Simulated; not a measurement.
CuO (Tenorite): band structure with PBEsol+U

The system is CuO (Tenorite).

```
CELL_PARAMETERS angstrom
2.34185 -1.71130 0.00000
2.34185 1.71130 0.00000
-0.85003 0.00000 5.05787
ATOMIC_POSITIONS crystal
Cu 0.50000 0.00000 0.50000
Cu 0.00000 0.50000 0.00000
O 0.41840 0.58160 0.75000
O 0.58160 0.41840 0.25000
```

```yaml
Program: an electronic-structure code
Task: band structure
Functional: PBEsol
Potentials_or_basis: built-in PAW
Cutoff: "420 eV (not typed: the program's choice for these potentials)"
k_mesh: 10 × 10 × 5
Occupations: fermi-dirac, width 0.05 eV
Spin: no spin polarisation
Hubbard_terms: Cu d U = 2 eV
Path: "[[\"G\", \"Y\", \"F\", \"L\", \"I\"], [\"I1\", \"Z\", \"F1\"], [\"Y\", \"X1\"], [\"X\", \"G\", \"N\"], [\"M\", \"G\"]]"
Points_for_each_segment_of_the_path: 14
Hubbard_projectors: ortho-atomic (the default)
Double_counting: fll (the default)
```

| Item | Value |
| --- | --- |
| Pressure | -1.9 GPa |
| Largest force | 0.312 eV/Å |
| Band gap on the k mesh | none (metal or under the smearing width) |

Forces in eV/Å, atoms in the order of the input:
```
Cu   0.000  0.000  0.000
Cu   0.000  0.000  0.000
O    0.000 -0.312  0.000
O    0.000  0.312  0.000
```

Stress tensor (GPa, compression positive):
```
-2.22  0.00 -0.67
 0.00  0.19  0.00
-0.67  0.00 -3.61
```

Levels at the corners of the path, in eV from the Fermi level:
```tsv
point	band 22	band 23	band 24	band 25	band 26	band 27	band 28	band 29
Γ	-2.67	-2.54	-2.03	0.23	0.98	1.76	6.09	8.28
Y	-2.64	-1.81	-1.56	-0.81	1.11	3.43	7.23	8.63
F	-2.20	-1.69	-1.54	-0.74	0.20	4.35	6.28	8.83
L	-2.01	-1.59	-1.59	-0.43	-0.43	5.33	5.33	9.14
I	-2.16	-1.82	-1.82	-0.31	-0.31	5.96	5.96	9.23
I1	-2.16	-1.82	-1.82	-0.31	-0.31	5.96	5.96	9.23
Z	-2.60	-1.72	-1.72	0.28	0.28	4.01	4.01	11.77
F1	-2.20	-1.69	-1.54	-0.74	0.20	4.35	6.28	8.83
Y	-2.64	-1.81	-1.56	-0.81	1.11	3.43	7.23	8.63
X1	-2.42	-1.65	-1.63	-1.42	0.94	4.96	7.32	7.83
X	-2.42	-1.65	-1.63	-1.42	0.94	4.96	7.32	7.83
Γ	-2.67	-2.54	-2.03	0.23	0.98	1.76	6.09	8.28
N	-1.96	-1.76	-1.70	0.03	0.29	4.97	6.40	7.07
M	-2.68	-2.09	-1.97	-0.13	0.77	5.20	6.67	8.11
Γ	-2.67	-2.54	-2.03	0.23	0.98	1.76	6.09	8.28
```

Eigenvalues of the final occupation matrices:
| site | spin | trace | eigenvalues |
| --- | --- | --- | --- |
| site 1 | 1 | 4.73 | 0.78 0.97 0.99 0.99 1.00 |
| site 2 | 1 | 4.73 | 0.78 0.97 0.99 0.99 1.00 |

It took 6.1 s on 2 threads of Intel(R) Xeon(R) 6975P-C (Granite Rapids) (shared host), peak memory 0.54 GiB.

Caveat: the pressure holds a Pulay correction of +0.8 GPa for the finite cutoff; the run has no spin polarisation; U without spin polarisation on a metal has little footing; the PAW data sets come from PBE, with cores solved anew for the run's functional, which leaves a small shift of forces and pressure.
